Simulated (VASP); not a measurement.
Input of a VASP 6.6.1 run:

Contents of INCAR:

```
  PREC = Accurate
  ENCUT = 520
  EDIFF = 1E-7
  ISMEAR = 0
  SIGMA = 0.1
  LREAL = F
  LASPH = T
  NELM = 150
  ALGO = Normal
  ISIF = 2
  LWAVE = F
  LCHARG = F
  ISPIN = 2
  MAGMOM = 3.8 0.6
  LORBIT = 11
  LMAXMIX = 4
  GGA = PE
  NBANDS = 25
```

Contents of KPOINTS:

```
regular mesh
0
Gamma
  14 14 14
```

Contents of POSCAR:

```
MnRh
1.0
    3.0331489216      0.0000000000      0.0000000000
    0.0000000000      3.0331489216      0.0000000000
    0.0000000000      0.0000000000      3.0917332122
Mn Rh
1 1
Direct
    0.0000000000      0.0000000000      0.0000000000
    0.5000000000      0.5000000000      0.5000000000
```

Potentials or basis: VASP PAW PBE potentials, release 64 (Mn_pv, Rh_pv).

The run is started by

```bash
$ cat potpaw_PBE.64/Mn_pv/POTCAR potpaw_PBE.64/Rh_pv/POTCAR > POTCAR
$ mpirun -np 1 vasp_std > vasp.out
```

Task: What does it give for the pressure?

Result: -3.3 GPa.

Task: What does it give for the band gap on the k mesh?

Result: None (metal or under the smearing width).

Task: Estimate the site moments.

Result: Mn +3.51; Rh +0.51 μB.

Task: What does it give for the net moment?

Result: 4.11 μB per cell.

Stress tensor (GPa, compression positive):
```
-2.59  0.00  0.00
 0.00 -2.59  0.00
 0.00  0.00 -4.80
```

The PBE single point behind this (2 atoms in its input) took 1.9 min of wall time on one MPI rank of Intel Xeon 6975P-C (Granite Rapids). The host was shared with other jobs.
